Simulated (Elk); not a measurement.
Files that Elk wrote for RbBr, in atomic units. Theory: DFT, PBE, all-electron APW+lo, Dirac cores, scalar-relativistic bands in Elk 11.2.3 with local patches.

```
CELL_PARAMETERS angstrom
4.12608 0.00000 0.00000
0.00000 4.12608 0.00000
0.00000 0.00000 4.12608
ATOMIC_POSITIONS crystal
Rb 0.00000 0.00000 0.00000
Br 0.50000 0.50000 0.50000
```

The cell is the one relaxed in the Materials Project (mp-23303), not relaxed further here; entries there can be hypothetical.

Settings: a Γ-centred 6×6×6 k mesh, Fermi–Dirac smearing of 0.0272 eV, R·Kmax = 8 on the mean sphere radius, lmax = 10, no spin polarisation; local orbitals for empty d or f shells were added to the species files; no run of a second program bears this one out, and levels, gaps and moments can depend on Elk's basis and start.

EVALCORE.OUT

```
Species :    1 (Rb), atom :    1
 n =  1, l =  0, k =  1 :   -551.9785190    
 n =  2, l =  0, k =  1 :   -73.46709253    
 n =  2, l =  1, k =  1 :   -66.60487014    
 n =  2, l =  1, k =  2 :   -64.37104360    
 n =  3, l =  0, k =  1 :   -10.65078392    
 n =  3, l =  1, k =  1 :   -8.192500593    
 n =  3, l =  1, k =  2 :   -7.856959123    
 n =  3, l =  2, k =  2 :   -3.557183170    
 n =  3, l =  2, k =  3 :   -3.500222495    
Species :    2 (Br), atom :    1
 n =  1, l =  0, k =  1 :   -488.9188732    
 n =  2, l =  0, k =  1 :   -63.31434495    
 n =  2, l =  1, k =  1 :   -56.97983604    
 n =  2, l =  1, k =  2 :   -55.23407294    
 n =  3, l =  0, k =  1 :   -8.398218935    
 n =  3, l =  1, k =  1 :   -6.195927516    
 n =  3, l =  1, k =  2 :   -5.944778742
```

LINENGY.OUT

```
Species : 1 (Rb), atom : 1
 APW functions :
  l = 0, energy derivative = 0 :   0.1500000000    
  l = 1, energy derivative = 0 :   0.1500000000    
  l = 2, energy derivative = 0 :   0.1500000000    
  l = 3, energy derivative = 0 :   0.1500000000    
  l = 4, energy derivative = 0 :   0.1500000000    
  l = 5, energy derivative = 0 :   0.1500000000    
  l = 6, energy derivative = 0 :   0.1500000000    
  l = 7, energy derivative = 0 :   0.1500000000    
  l = 8, energy derivative = 0 :   0.1500000000    
  l = 9, energy derivative = 0 :   0.1500000000    
  l = 10, energy derivative = 0 :   0.1500000000    
 local-orbital functions :
  l.o. = 1, l = 0, energy derivative = 0 :   0.1500000000    
  l.o. = 1, l = 0, energy derivative = 1 :   0.1500000000    
  l.o. = 2, l = 1, energy derivative = 0 :   0.1500000000    
  l.o. = 2, l = 1, energy derivative = 1 :   0.1500000000    
  l.o. = 3, l = 0, energy derivative = 0 :   0.1500000000    
  l.o. = 3, l = 0, energy derivative = 0 :  -0.8662263719    
  l.o. = 4, l = 1, energy derivative = 0 :   0.1500000000    
  l.o. = 4, l = 1, energy derivative = 0 :  -0.2399349561    
  l.o. = 5, l = 2, energy derivative = 0 :   0.3000000000    
  l.o. = 5, l = 2, energy derivative = 1 :   0.3000000000    
Species : 2 (Br), atom : 1
 APW functions :
  l = 0, energy derivative = 0 :   0.1500000000    
  l = 1, energy derivative = 0 :   0.1500000000    
  l = 2, energy derivative = 0 :   0.1500000000    
  l = 3, energy derivative = 0 :   0.1500000000    
  l = 4, energy derivative = 0 :   0.1500000000    
  l = 5, energy derivative = 0 :   0.1500000000    
  l = 6, energy derivative = 0 :   0.1500000000    
  l = 7, energy derivative = 0 :   0.1500000000    
  l = 8, energy derivative = 0 :   0.1500000000    
  l = 9, energy derivative = 0 :   0.1500000000    
  l = 10, energy derivative = 0 :   0.1500000000    
 local-orbital functions :
  l.o. = 1, l = 0, energy derivative = 0 :   0.1500000000    
  l.o. = 1, l = 0, energy derivative = 1 :   0.1500000000    
  l.o. = 2, l = 1, energy derivative = 0 :   0.1500000000    
  l.o. = 2, l = 1, energy derivative = 1 :   0.1500000000    
  l.o. = 3, l = 2, energy derivative = 0 :   0.1500000000    
  l.o. = 3, l = 2, energy derivative = 1 :   0.1500000000    
  l.o. = 4, l = 2, energy derivative = 0 :   0.1500000000    
  l.o. = 4, l = 2, energy derivative = 0 :   -2.103501960    
  l.o. = 5, l = 0, energy derivative = 0 :   0.1500000000    
  l.o. = 5, l = 0, energy derivative = 0 :  -0.3214698872    
  l.o. = 6, l = 2, energy derivative = 0 :   0.1500000000    
  l.o. = 6, l = 2, energy derivative = 1 :   0.1500000000    
  l.o. = 6, l = 2, energy derivative = 2 :   0.1500000000
```

(1) The reference level, the valence-band top, lies at 0.04383 Ha. How far below it, in eV, is the 3p3/2 level of the first atom?

Answers

(1) 214.99 eV.

Cost: the Elk run behind this (2 atoms in its input) needed 65 s (wall time) on one thread of Arm Neoverse V1. Command: `OMP_NUM_THREADS=1 elk`. The host was shared, so the time is rough.
